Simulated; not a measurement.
Gradients around a point defect in Li2O with hydrogen replacing O

Defect: hydrogen replacing O, cell charge +1, 24 atoms; a supercell of Li2O (antifluorite type, Fm-3m) built from a refined structure from the COD, with all atoms left at the host's positions.

Space group Fm-3m (No. 225); a = 9.2200 Å.

| site | Wyckoff | site symmetry | x | y | z |
| --- | --- | --- | --- | --- | --- |
| Li1 | 32f | .3m | 0.1250 | 0.1250 | 0.1250 |
| Li4 | 32f | .3m | 0.6250 | 0.3750 | 0.3750 |
| H | 4a | m-3m | 0.0000 | 0.0000 | 0.0000 |
| O18 | 24d | m.mm | 0.2500 | 0.2500 | 0.0000 |
| O24 | 4b | m-3m | 0.5000 | 0.5000 | 0.5000 |

One atom of each set is listed; the run and its k-mesh use a cell of 24 atoms with edges of 6.52, 6.52, 6.52 Å.

Computed with an electronic-structure code: DFT, PBE, plane waves and PAW, scalar-relativistic, 420 eV cutoff, Γ-centred 4×4×4 k-points, Fermi–Dirac smearing 0.01 eV, cell charge +1.

Conventions: |V_zz| ≥ |V_yy| ≥ |V_xx|, η = (V_xx − V_yy)/V_zz, C_Q = eQV_zz/h.

Moments used: Q(2H) = 2.858 mb; Q(7Li) = -40.10 mb; Q(17O) = -25.58 mb.

(1) What gradients do the nuclei at and around the defect feel?

Answers

(1) The run is not spin-polarised.

```
site  atoms alike  distance (Å)  V_zz (10²¹ V/m²)     η  C_Q (MHz)
   H            1          0.00              0.00     –          0
 Li1            8          2.00              0.25  0.00     -0.242
 O18            6          3.26              2.06  0.02      -1.28
 Li4            8          3.82            -0.033  0.00      0.032
 O24            1          4.61              0.00     –          0
```

In the pure host every site is cubic and has no gradient, so all of these come from the defect and its images; values under about 0.05 can also be numerical noise.

The impurity has 8 Li at 2.00 Å.

The defect repeats with the cell of 24 atoms, so it feels its images. O18, Li4 and O24 lie about as near to a second image as to the first, so V_zz and η there (zeros too) aren't those beside a lone defect. A uniform background compensates the cell's charge. The cell keeps the host's lattice, and with the defect in it the PBE pressure is 9 GPa (in a charged cell this depends on the convention for the mean potential). The neighbours have not yet relaxed around the defect (largest force 1.2 eV/Å), and relaxing can change the values around it severalfold.

Run time: the run behind this (24 atoms in its input) took 9.3 s on one thread of Arm Neoverse V2, with a peak memory of 0.47 GiB. Launch command: `dft run input.yaml --threads 1 --pin off --max-ram 3072MiB --backend cpu --events-out ev --progress --plain --runs-dir out`. The machine was shared, and the program was a development build.
